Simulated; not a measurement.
Input and command of a plane-wave DFT calculation:

```yaml
crystal:
  lattice:
    - [0.0, 2.8150426193, 1.8297777025]
    - [2.8150426193, 0.0, 1.8297777025]
    - [2.8150426193, 2.8150426193, 0.0]
  atoms:
    - { symbol: "Y", position: [0.0, 0.0, 0.0] }
    - { symbol: "N", position: [0.5, 0.5, 0.5] }
basis:
  ecutwfc: 420
kpoints:
  mp_grid: { grid: [14, 14, 14] }
hamiltonian:
  xc: pbesol
scf:
  occupations: { method: gaussian, width: 0.03 }
output:
  forces: true
  stress: true
  eigenvalues: true
```

```bash
dft run input.yaml --threads 1 --pin off --max-ram 2560MiB --backend cpu --events-out ev --progress --plain --runs-dir out
```

Processor: Arm Neoverse V1, 1 thread, on a host shared with other jobs.

Task: How long does it run, and how much memory does it take?

Result: About 4.6 s on 1 thread of Arm Neoverse V1, on a shared host, peak memory 0.35 GiB. It solves 12 bands at 244 k points (the mesh reduced by symmetry) with about 555 plane waves, in 6 SCF iterations.
